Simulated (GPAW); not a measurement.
# TaP (I4_1md) in GPAW: band structure with PBEsol

Aim: the band structure of TaP with PBEsol.

Program: GPAW 26.7.0. These are calculated values, not measurements. Logs are shortened: lines on timing, memory, paths and dates and some standing lists are left out, and cuts for length are marked. The log counts tension as positive stress, the text compression.

## 1. Starting point

It takes space group I4_1md (No. 109, tetragonal). Conventional cell: a = 3.325 Å, b = 3.325 Å, c = 11.401 Å, α = 90.00°, β = 90.00°, γ = 90.00°. Ta (site symmetry 2mm) is surrounded by 6 P at 2.53 to 2.54 Å. Around P (site symmetry 2mm) lie 6 Ta at 2.53 to 2.54 Å.

The cell is a database's computed one.

## 2. Band structure, PBEsol, spin-orbit coupling, no magnetisation

File run.py:

```python
import numpy as np
from ase.dft.bandgap import bandgap
from ase.io import read, write
from ase.units import GPa
from gpaw import GPAW, PW, setup_paths
from gpaw.spinorbit import soc_eigenstates

setup_paths.insert(0, '.')

atoms = read('POSCAR')

calc = GPAW(mode=PW(600),
            xc='PBEsol',
            kpts={'size': (8, 8, 8), 'gamma': True},
            occupations={'name': 'fermi-dirac', 'width': 0.05},
            nbands=34,
            convergence={'density': 1e-05, 'energy': 1e-05},
            maxiter=150,
            txt='gpaw.txt')
atoms.calc = calc
energy = atoms.get_potential_energy()
forces = atoms.get_forces()
stress = atoms.get_stress()
calc.write('gs.gpw')
write('result.traj', atoms)
print(f'Energy: {energy:.6f} eV')
print('Forces (eV/A):')
print(forces.round(4))
print('Stress (GPa):', (stress / GPa).round(3))
print('Fermi level:', round(calc.get_fermi_level(), 4), 'eV')
print(f'Gap: {bandgap(calc)[0]:.4f} eV, direct: {bandgap(calc, direct=True)[0]:.4f} eV')

path = atoms.cell.bandpath('GXYSGZS1NPY1Z,XP', npoints=80, eps=1e-4)
bs_calc = calc.fixed_density(kpts=path, symmetry='off', nbands=50,
                             convergence={'bands': 'CBM+6.0', 'eigenstates': 1e-6}, txt='bands.txt')
bs = bs_calc.band_structure()
bs.write('bs.json')
print(f'Gap on the path: {bandgap(bs_calc)[0]:.4f} eV')

soc = soc_eigenstates(bs_calc, theta=90, phi=45)
np.savetxt('soc_bands.dat', soc.eigenvalues(), fmt='%.4f')
mesh = soc_eigenstates('gs.gpw', theta=90, phi=45)
np.savetxt('soc_mesh.dat', mesh.eigenvalues(), fmt='%.4f')
print('Fermi level with spin-orbit coupling:', round(mesh.fermi_level, 4), 'eV')
```

File POSCAR:

```
TaP
1.0
   -1.6624996000      1.6624996000      5.7006965200
    1.6624996000     -1.6624996000      5.7006965200
    1.6624996000      1.6624996000     -5.7006965200
Ta P
2 2
Direct
    0.7495844200      0.7495844200      0.0000000000
    0.4995844200      0.9995844200      0.5000000000
    0.1664175700      0.1664175700      0.0000000000
    0.9164175700      0.4164175700      0.5000000000
```

Potentials or basis: PAW data sets generated in the run's folder for this functional, pw.

On the command line:

```bash
$ gpaw-setup -f PBEsol P Ta
$ OMP_NUM_THREADS=1 python run.py
```

gpaw.txt:

```text
__  _  _
 | _ |_)|_||  |
 |__||  | ||/\| - 26.7.0

Input parameters:
  mode=PW(ecut=600.0),
  convergence={'density': 1e-05, 'energy': 1e-05},
  kpts=MonkhorstPack(size=(8, 8, 8), gamma=True),
  maxiter=150,
  nbands=34,
  occupations=Occupations(name='fermi-dirac', width=0.05),
  xc=XC(name='PBEsol')

Diagonalizing LCAO Hamiltonian
Converting LCAO to pw mode

       Ta

        P  Ta

       P

Atoms  # Å, Bohr magnetons
|   | symbol |         x |         y |        z |    initial magnetic moments |
|---|--------|-----------|-----------|----------|-----------------------------|
| 0 |     Ta |  0.000000 | -0.000000 | 8.546307 | ( 0.0000,  0.0000,  0.0000) |
| 1 |     Ta |  1.662500 | -0.000000 | 5.695958 | ( 0.0000,  0.0000,  0.0000) |
| 2 |      P | -0.000000 |  0.000000 | 1.897392 | ( 0.0000,  0.0000,  0.0000) |
| 3 |      P |  0.000000 |  1.662500 | 4.747740 | ( 0.0000,  0.0000,  0.0000) |

Unit cell  # Å
| periodic |         x |         y |         z |  lengths |     angles |
|----------|-----------|-----------|-----------|----------|------------|
|      yes | -1.662500 |  1.662500 |  5.700697 | 6.166502 | 148.718864 |
|      yes |  1.662500 | -1.662500 |  5.700697 | 6.166502 | 148.718864 |
|      yes |  1.662500 |  1.662500 | -5.700697 | 6.166502 |  44.825289 |

Number of symmetries: 4
Symmetry operations  # r_c * U_cc + t_c -> r_c
|   | kind |            matrix            |
|---|------|------------------------------|
| 0 |  σ   |  1, 1, 1,  0, 0,-1,  0,-1, 0 |
| 1 |  E   |  1, 0, 0,  0, 1, 0,  0, 0, 1 |
| 2 |  C2  |  0, 1, 0,  1, 0, 0, -1,-1,-1 |
| 3 |  σ   |  0, 0,-1,  1, 1, 1, -1, 0, 0 |

BZ-sampling:
  Number of BZ points: 512
  Number of IBZ points: 95

  Monkhorst-Pack size: [8, 8, 8]
  Monkhorst-Pack shift: [0.0625, 0.0625, 0.0625]

K-points  # in reciprocal-cell coordinates
|     |                                coordinates |     weight |
|-----|--------------------------------------------|------------|
|   0 | (  0.00000000,   0.00000000,   0.00000000) | 0.00195312 |
|   1 | (  0.12500000,  -0.12500000,  -0.12500000) | 0.00390625 |
|   2 | (  0.12500000,  -0.12500000,   0.00000000) | 0.00781250 |
|   3 | (  0.12500000,  -0.12500000,   0.12500000) | 0.00390625 |
|   4 | (  0.12500000,   0.00000000,  -0.12500000) | 0.00781250 |
|   5 | (  0.12500000,   0.00000000,   0.00000000) | 0.00781250 |
|   6 | (  0.12500000,   0.12500000,  -0.12500000) | 0.00390625 |
|   7 | (  0.25000000,  -0.25000000,  -0.25000000) | 0.00390625 |
|   8 | (  0.25000000,  -0.25000000,  -0.12500000) | 0.00781250 |
|   9 | (  0.25000000,  -0.25000000,   0.00000000) | 0.00781250 |
| ... |                                            |            |
|  94 | (  0.50000000,   0.50000000,   0.50000000) | 0.00195312 |

Plane wave coefficients: 2131
Cutoff: 600.0 eV

Spin-components: 1 (collinear spins)
Bands:           34
Projectors:      22
Spin-degeneracy: 2
Datatype:        complex128

Parallelization:
  kpt:    1
  domain: 1
  band:   1

Density:
  Valence electrons: 36.0
  Components: 1
  Grid points: [35 35 35]
  Charge: 0.0  # |e|

Potential:
  Grid points: [35 35 35]

species:
  Ta:
    name:    Tantalum
    Z:       73.0
    valence: 13
    core:    60
    charge:  0.0  # [|e|]
    compensation charges:
      type: gauss
      rc: 0.42  # [Å]
      lmax: 2
    cutoffs:
      filter: 2.36  # [Å]
      core: 3.45  # [Å]
    projectors
    | kind |    occ | energy [eV] | rcut [Å] |
    |------|--------|-------------|----------|
    |   5s |  2.000 |     -72.818 |    1.365 |
    |   6s |  2.000 |      -5.457 |    1.365 |
    |   5p |  6.000 |     -39.444 |    1.349 |
    |   6p |  0.000 |      -1.369 |    1.349 |
    |   5d |  3.000 |      -3.632 |    1.307 |
    |    d |        |      23.579 |    1.307 |

    Using partial waves for Ta as LCAO basis

  P:
    name:    Phosphorus
    Z:       15.0
    valence: 5
    core:    10
    charge:  0.0  # [|e|]
    compensation charges:
      type: gauss
      rc: 0.30  # [Å]
      lmax: 2
    cutoffs:
      filter: 1.69  # [Å]
      core: 1.81  # [Å]
    projectors
    | kind |    occ | energy [eV] | rcut [Å] |
    |------|--------|-------------|----------|
    |   3s |  2.000 |     -13.916 |    0.953 |
    |   3p |  3.000 |      -5.479 |    0.953 |
    |    s |        |      13.296 |    0.953 |
    |    p |        |      21.732 |    0.953 |
    |    d |        |       0.000 |    0.953 |

    Using partial waves for P as LCAO basis

Reference energy: -866666.064104  # eV

eigensolver:
  PPCG
  Converge bands: occupied
  niter=2

density mixing:
  MSR1-Mixer
  Pratt-step length: 0.05
  Maximum mixing coefficient: 0.75
  Old densities: 10
  SVD Regularization: 0.005
  Good broyden scale: 1.0
  Trust region scale: 1.0
  Backstep threshold: 4.0
  History deletion threshold: 6.0
  Fourier metric: weight=20.0, sigma=0.015

occupation numbers:
  Fermi-Dirac:
    width: 0.0500  # eV

poisson solver:
  ecut: 4800.0  # eV

xc functional:
  name: PBEsol with 2 nearest neighbor stencil

convergence criteria:
- Maximum integral of absolute [dens]ity change: 1e-05 electrons / valence electron
- Maximum [total energy] change in last 3 cyles: 1e-05 eV / valence electron
- Maximum integral of absolute [eigenst]ate change: 4e-08 eV^2 / valence electron
maximum number of iterations: 150

SCF iterations
|iter     | |      energy | eigst |  dens |
|---------|-|-------------|-------|-------|
|iter:   1| |  -37.198867 | +0.27 |       |
|iter:   2| |  -37.115913 | -2.17 | -1.20 |
|iter:   3| |  -36.750913 | -1.55 | -1.24 |
|iter:   4| |  -36.760003 | -3.41 | -1.79 |
|iter:   5| |  -36.764392 | -3.70 | -2.12 |
|iter:   6| |  -36.764381 | -5.02 | -3.00 |
|iter:   7| |  -36.764398c| -6.38 | -3.79 |
|iter:   8| |  -36.764380c| -6.80 | -3.57 |
|iter:   9| |  -36.764380c| -7.94c| -4.34 |
|iter:  10| |  -36.764380c| -8.28c| -4.99 |
|iter:  11| |  -36.764380c| -8.76c| -5.35c|

Converged in 11 steps
Energy contributions relative to reference atoms: (reference = -866666.064104)

Energy contributions:
  Kinetic:          24.802980
  Coulomb:         -24.757753
  Zero:             -0.556209
  External:          0.000000
  Xc:              -36.250361
  Entropy:          -0.006073
  Spinorbit:         0.000000
  ----------------------------
  Free energy:     -36.767416
  Extrapolated:    -36.764380

dipole moment: (-7.746037, -13.156409, 64.594941)  # |e|*Ang

Fermi level: 11.372
Eigenvalues  # (at kpt = [0.000, 0.000, 0.000])
| band index |      eig [eV] | occ [0-2] |
|------------|---------------|-----------|
|          0 |       -56.470 |     2.000 |
|        ... |               |           |
|         10 |         4.336 |     2.000 |
|         11 |         7.999 |     2.000 |
|         12 |         8.861 |     2.000 |
|         13 |         8.861 |     2.000 |
|         14 |         8.871 |     2.000 |
|         15 |         9.385 |     2.000 |
[... 8 lines left out ...]
|         24 |        15.720 |     0.000 |
|         25 |        15.720 |     0.000 |
|        ... |               |           |
|         33 |        23.907 |     0.000 |

No gap
No difference between direct/indirect transitions

Forces  # eV/Ang
|       x |       y |        z |
|---------|---------|----------|
| 0.00000 | 0.00000 | -0.01510 |  # Ta   0
| 0.00000 | 0.00000 | -0.01511 |  # Ta   1
| 0.00000 | 0.00000 |  0.01514 |  # P    2
| 0.00000 | 0.00000 |  0.01512 |  # P    3

Stress tensor  # eV/Ang^3
|        x |        y |        z |
|----------|----------|----------|
| 0.021350 | 0.000000 | 0.000000 |
| 0.000000 | 0.021351 | 0.000000 |
| 0.000000 | 0.000000 | 0.022638 |

# Writing to gs.gpw (mode='')
```

Wall time 9.4 min (1 thread of Arm Neoverse V1, shared host); peak memory 0.71 GiB.

What came out:

```yaml
Free_energy: -36.7674 eV
Pressure: -3.5 GPa
Largest_force: 0.015 eV/Å
Band_gap_on_the_k_mesh: none (metal or under the smearing width)
Band_gap_along_the_path: 0.03 eV
```

Forces in eV/Å, atoms in the order of the input:
```
Ta   0.000  0.000 -0.015
Ta   0.000  0.000 -0.015
P    0.000  0.000  0.015
P    0.000  0.000  0.015
```

Stress tensor (GPa, compression positive):
```
-3.42  0.00  0.00
 0.00 -3.42  0.00
 0.00  0.00 -3.63
```

Levels at the corners of the path, in eV from the Fermi level:
```csv
point,band 33,band 34,band 35,band 36,band 37,band 38,band 39,band 40
Γ,-1.65,-1.65,-1.54,-1.54,1.04,1.04,1.97,1.97
X,-1.03,-1.03,-0.89,-0.89,3.27,3.27,3.39,3.39
Y,-1.06,-1.06,-0.92,-0.92,3.03,3.03,3.21,3.21
S,-1.88,-1.82,-0.31,-0.07,0.05,0.14,1.85,1.93
Γ,-1.65,-1.65,-1.54,-1.54,1.04,1.04,1.97,1.97
Z,-0.86,-0.86,-0.86,-0.86,1.45,1.45,1.45,1.45
S1,-1.88,-1.82,-0.31,-0.07,0.05,0.14,1.85,1.93
N,-1.78,-1.78,-0.30,-0.30,0.15,0.15,1.47,1.47
P,-1.08,-1.07,-0.91,-0.75,3.25,3.35,3.35,3.39
Y1,-1.06,-1.06,-0.92,-0.92,3.03,3.03,3.21,3.21
Z,-0.86,-0.86,-0.86,-0.86,1.45,1.45,1.45,1.45
X,-1.03,-1.03,-0.89,-0.89,3.27,3.27,3.39,3.39
P,-1.08,-1.07,-0.91,-0.75,3.25,3.35,3.35,3.39
```

Caveat: spin-orbit coupling was added after a scalar SCF, so levels and gaps hold it while energy, forces, pressure and moments don't; this program's spin-orbit splittings come out too wide for heavy elements; the program warned that so skewed a cell can give wrong results.
